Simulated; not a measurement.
## Sensitivity of the gradients in MgBi2O6 to the input

Cell: a Materials Project structure (computed, not necessarily an observed phase).

Space group P4_2/mnm (No. 136); a = 4.8547, c = 9.8148 Å.

```csv
site,Wyckoff,site symmetry,x,y,z
Mg,2a,m.mm,0.0000,0.0000,0.0000
Bi,4e,2.mm,0.5000,0.5000,0.8332
O7,8j,..m,0.6918,0.6918,0.6648
O13,4f,m.2m,0.3023,0.3023,0.0000
```

One atom of each set is listed.

Reference run. The numbers come from a DFT calculation (PBE, plane waves and PAW, scalar-relativistic, 420 eV cutoff, Γ-centred 7×7×4 k-points, Fermi–Dirac smearing 0.05 eV).

Problem. The input is changed as follows: `hamiltonian.xc`: pbe → r2scan. What happens to V_zz (10²¹ V/m²) and η?

Solution. 

| site | V_zz reference | η reference | V_zz changed | η changed |
| --- | --- | --- | --- | --- |
| Mg | 0.69 | 0.57 | 0.65 | 0.52 |
| Bi | 11.02 | 0.95 | -11.10 | 0.99 |
| O7 | 11.93 | 0.97 | 12.15 | 0.95 |
| O13 | -12.18 | 0.74 | -12.42 | 0.76 |

The largest change of V_zz along a kept axis is on O13, from -12.18 to -12.42. In per cent, |V_zz| changes by +2 on O (all sites that start above 2, bar those whose gradient vanishes or changes sign or whose main axis turns by over 40°). On Bi the largest principal value lies along another axis in the second run, so the two V_zz can't be compared directly. The cutoff that the program takes moves with it, from 420 to 500 eV. At these positions the changed run has forces up to 0.3 eV/Å, so its atoms aren't at their own equilibrium. SCF iterations: 8 and 8.

On the reference run: At this cell the principal stresses reach 5 GPa in size with PBE, which can matter for small gradients. With no gap above 0.1 eV, as in a metal, the gradients can converge slowly in k. Spin–orbit coupling is left out, which by the program's warning shifts gradients at and beside heavy atoms such as Bi by some per cent, and by up to a factor of two. Semilocal functionals make gaps too small and can close them, so the real compound need not be a metal.

Timing: of two timed runs behind this (inputs of 18 atoms), the shorter took 30 s of wall time and the longer 52 s, on one thread of AMD EPYC 9R14 (Zen 4). Launch command: `dft run input.yaml --threads 1 --pin off --max-ram 2560MiB --backend cpu --events-out ev --progress --plain --runs-dir out`. The hosts were shared with other jobs. The program was a development build.
